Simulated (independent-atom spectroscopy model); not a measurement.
# Electron backscattering and penetration of BaTiF₆

Material: BaTiF₆, density 4.329 g/cm³ (from a DFT-relaxed cell). Simulated by single-scattering Monte Carlo in a thick homogeneous target (6000 tracks per energy, so values carry statistical noise): Dirac partial-wave elastic cross sections of free atoms and continuous slowing down by the Joy-Luo formula, without straggling or secondary electrons. Tracks are followed down to 3 % of the beam energy or 100 eV, whichever is larger.

Beam tilt 30° from the normal.

| beam (keV) | backscatter coefficient | mean exit energy / beam energy | depth holding 99 % of tracks (nm) | median deposition depth (nm) | radius holding 90 % of exits (nm) |
| --- | --- | --- | --- | --- | --- |
| 2 | 0.29 | 0.67 | 55 | 16 | 29 |
| 20 | 0.33 | 0.70 | 2100 | 640 | 1300 |
| 25 | 0.33 | 0.70 | 3100 | 950 | 1800 |

Run: 1.6 s of CPU time on 1 thread of Intel(R) Xeon(R) Processor @ 2.60GHz (shared host), peak memory 0.87 GiB.
